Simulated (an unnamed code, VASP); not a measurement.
H4NF in VASP and in the unnamed code

```
H N F
1.0
     4.21447    2.43323    5.35433
    -4.21447    2.43323    5.35433
     0.00000   -4.86645    5.35433
H N F
32 8 8
Direct
  0.80608 0.80608 0.80608
  0.30608 0.30608 0.30608
  0.84585 0.62494 0.68211
  0.62494 0.68211 0.84585
  0.68211 0.84585 0.62494
  0.34585 0.18211 0.12494
  0.18211 0.12494 0.34585
  0.12494 0.34585 0.18211
  0.24073 0.65819 0.14749
  0.65819 0.14749 0.24073
  0.14749 0.24073 0.65819
  0.74073 0.64749 0.15819
  0.64749 0.15819 0.74073
  0.15819 0.74073 0.64749
  0.04252 0.60470 0.33980
  0.60470 0.33980 0.04252
  0.33980 0.04252 0.60470
  0.54252 0.83980 0.10470
  0.83980 0.10470 0.54252
  0.10470 0.54252 0.83980
  0.01029 0.78739 0.12102
  0.78739 0.12102 0.01029
  0.12102 0.01029 0.78739
  0.51029 0.62102 0.28739
  0.62102 0.28739 0.51029
  0.28739 0.51029 0.62102
  0.09794 0.82075 0.29995
  0.82075 0.29995 0.09794
  0.29995 0.09794 0.82075
  0.59794 0.79995 0.32075
  0.79995 0.32075 0.59794
  0.32075 0.59794 0.79995
  0.74179 0.74179 0.74179
  0.24179 0.24179 0.24179
  0.09744 0.71861 0.22601
  0.71861 0.22601 0.09744
  0.22601 0.09744 0.71861
  0.59744 0.72601 0.21861
  0.72601 0.21861 0.59744
  0.21861 0.59744 0.72601
  0.91831 0.91831 0.91831
  0.41831 0.41831 0.41831
  0.96813 0.44371 0.56736
  0.44371 0.56736 0.96813
  0.56736 0.96813 0.44371
  0.46813 0.06736 0.94371
  0.06736 0.94371 0.46813
  0.94371 0.46813 0.06736
```

Alike in both runs: task electric field gradients; functional r2SCAN; k mesh 3 × 3 × 3; occupations fermi-dirac, width 0.02 eV; no spin polarisation.

|  | VASP | unnamed code |
| --- | --- | --- |
| version | VASP 6.6.1 | unnamed code |
| potentials or method | VASP PAW PBE potentials, release 64 (H, N, F) | plane-wave PAW, scalar-relativistic |
| plane-wave cutoff (eV) | 520 | 500 |
| valence electrons in the cell | 128 | 128 |

```csv
,VASP,unnamed code,unnamed code less VASP
gap on the k mesh at the Fermi level (eV),7.00,7.00,-0.005
pressure (GPa),0.3,0.5,+0.25
largest component of the traceless stress (GPa),0.08,0.08,-0.009
rms of the force components (eV/Å),0.007,0.035,+0.0272
Vzz of the field gradient on the site that differs most (V/Å²),6.9,7.5,+0.59
```

Atom by atom the forces differ by 0.029 eV/Å (rms over components). The functional is the same, so the differences come from potentials, cutoffs and numerics.

Caveats: the PAW data sets were made with another functional, which shifts forces and pressure a little (VASP); an odd mesh through Γ misses points on the zone boundary, where band edges often lie. r2SCAN opens gaps a little over a GGA but as a rule still falls short of measured ones.

Time and hardware:

|  | VASP | unnamed code |
| --- | --- | --- |
| wall time | not given | 73 s |
| run on | 1 core | 1 thread |
| processor | Intel Xeon 6975P-C (Granite Rapids) | Arm Neoverse V2 |
| launch command | `mpirun -np 1 vasp_std > vasp.out` | `dft run input.yaml --threads 1 --pin off --max-ram 2560MiB --backend cpu --events-out ev --progress --plain --runs-dir out` |

Each time is that of a single run on a host shared with other jobs, which can slow it. A run may also have computed things that aren't shown. The unnamed code was a development build.
